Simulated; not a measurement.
Crystal: SiO2 (Cristobalite).

```
CELL_PARAMETERS angstrom
4.98200 0.00000 0.00000
0.00000 4.98200 0.00000
0.00000 0.00000 6.96300
ATOMIC_POSITIONS crystal
Si 0.79897 0.20103 0.75000
Si 0.70103 0.70103 0.50000
Si 0.20103 0.79897 0.25000
Si 0.29897 0.29897 0.00000
O 0.10347 0.23989 0.82187
O 0.26011 0.60347 0.07187
O 0.89653 0.76011 0.32187
O 0.73989 0.39653 0.57187
O 0.60347 0.26011 0.92813
O 0.76011 0.89653 0.67813
O 0.39653 0.73989 0.42813
O 0.23989 0.10347 0.17813
```

```yaml
Program: an electronic-structure code
Task: relaxation of cell and atoms
Functional: revPBE
Dispersion: D4
Potentials_or_basis: built-in PAW
Cutoff: "420 eV (not typed: the program's choice for these potentials)"
k_mesh: 6 × 6 × 4
Occupations: fermi-dirac, width 0.05 eV
Spin: no spin polarisation
```

At the start: volume 14.40 Å³/atom.

How do energy, volume and symmetry change on relaxing?

It ends after 13 steps and the volume is 12.98 Å³/atom (-9.9 %); space group P4_12_12 (No. 92, to 0.05 Å).

Step by step:
| step | energy change (eV) | largest force (eV/Å) | volume (Å³) |
| --- | --- | --- | --- |
| 1 | 0.0000 | 0.4923 | 172.82 |
| 2 | -0.0711 | 0.3484 | 174.46 |
| 3 | -0.1229 | 0.1080 | 175.81 |
| 4 | -0.1439 | 0.0900 | 174.00 |
| 5 | -0.2560 | 0.1596 | 157.45 |
| 6 | -0.2604 | 0.0246 | 158.61 |
| 7 | -0.2600 | 0.0006 | 158.87 |
| 8 | -0.2339 | 0.0007 | 158.87 |
| 9 | -0.2461 | 0.0035 | 155.97 |
| 10 | -0.2456 | 0.0003 | 156.13 |
| 11 | -0.2375 | 0.0003 | 156.13 |
| 12 | -0.2388 | 0.0005 | 155.75 |
| 13 | -0.2376 | 0.0005 | 155.75 |

Final structure:
```
Si O
1.0
     4.85287    0.00000    0.00000
     0.00000    4.85287    0.00000
     0.00000    0.00000    6.61369
Si O
4 8
Direct
  0.82018 0.17982 0.75000
  0.67982 0.67982 0.50000
  0.17982 0.82018 0.25000
  0.32018 0.32018 0.00000
  0.14481 0.23008 0.80027
  0.26992 0.64481 0.05027
  0.85519 0.76992 0.30027
  0.73008 0.35519 0.55027
  0.64481 0.26992 0.94973
  0.76992 0.85519 0.69973
  0.35519 0.73008 0.44973
  0.23008 0.14481 0.19973
```

Caveat: the plane-wave basis is chosen anew once the cell has moved, so the energies of steps on either side of that aren't comparable; the pressure holds a Pulay correction of +0.5 GPa for the finite cutoff; the PAW data sets come from PBE, with cores solved anew for the run's functional, which leaves a small shift of forces and pressure.

The revPBE+D4 cell relaxation behind this (12 atoms in its input) took 70 s on 4 threads of Arm Neoverse V2, with a peak memory of 0.55 GiB. Launch command: `dft run input.yaml --threads 4 --pin off --max-ram 11264MiB --backend cpu --events-out ev --progress --plain --runs-dir out`. The host was shared, so the time is rough. The program was a development build.
